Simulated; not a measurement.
Write the native input for the program that does the following.

| Item | Value |
| --- | --- |
| Task | relaxation of cell and atoms |
| Functional | PBEsol |
| Potentials or basis | all-electron LAPW, scalar-relativistic |
| Basis error allowed | 0.001 eV/atom |
| k mesh | 11 × 11 × 11 |
| Occupations | fermi-dirac, width 0.05 eV |
| Spin | no spin polarisation |
| Target pressure | 20 GPa |

The system is Ag.

```
Ag
1.0
    -1.65565    1.65565    1.65565
     1.65565   -1.65565    1.65565
     1.65565    1.65565   -1.65565
Ag
1
Cartesian
  0.0000 0.0000 0.0000
```

This isn't the form of Ag at room conditions, which is fcc.

The input as run:

input.yaml

```yaml
crystal:
  lattice:
    - [-1.655654, 1.655654, 1.655654]
    - [1.655654, -1.655654, 1.655654]
    - [1.655654, 1.655654, -1.655654]
  atoms:
    - { symbol: Ag, position: [0.0, 0.0, 0.0] }
kpoints:
  mp_grid: { grid: [11, 11, 11] }
scf:
  occupations: { method: fermi_dirac, width: 0.05 }
hamiltonian:
  xc: pbesol
  pseudopotentials: { kind: all_electron, lapw: { basis_error: 0.001 } }
output:
  forces: true
  stress: true
relax:
  f_tol: 0.01
  max_steps: 60
  cell: { p_target: 20 }
```

Potentials or basis: all-electron LAPW, scalar-relativistic.

Launch:

```console
$ dft run input.yaml --threads 1 --pin off --max-ram 3072MiB --backend cpu --events-out ev --progress --plain --runs-dir out
```

Results of the run:

```json
{"Relaxed volume": "14.84 Å³/atom", "Relaxed cell": "a = 2.681 Å, b = 2.681 Å, c = 2.681 Å, α = 109.47°, β = 109.47°, γ = 109.47°", "Space group after relaxing (to 0.05 Å)": "Im-3m (No. 229)", "Energy change on relaxing (the enthalpy is what falls)": "+72.1 meV/atom", "Ionic steps": "6", "Pressure after relaxing": "20.0 GPa"}
```

Caveat: the volume moved by over 15 %.

Run time: 24 s on 1 thread of Arm Neoverse N1 (shared host), peak memory 0.26 GiB.
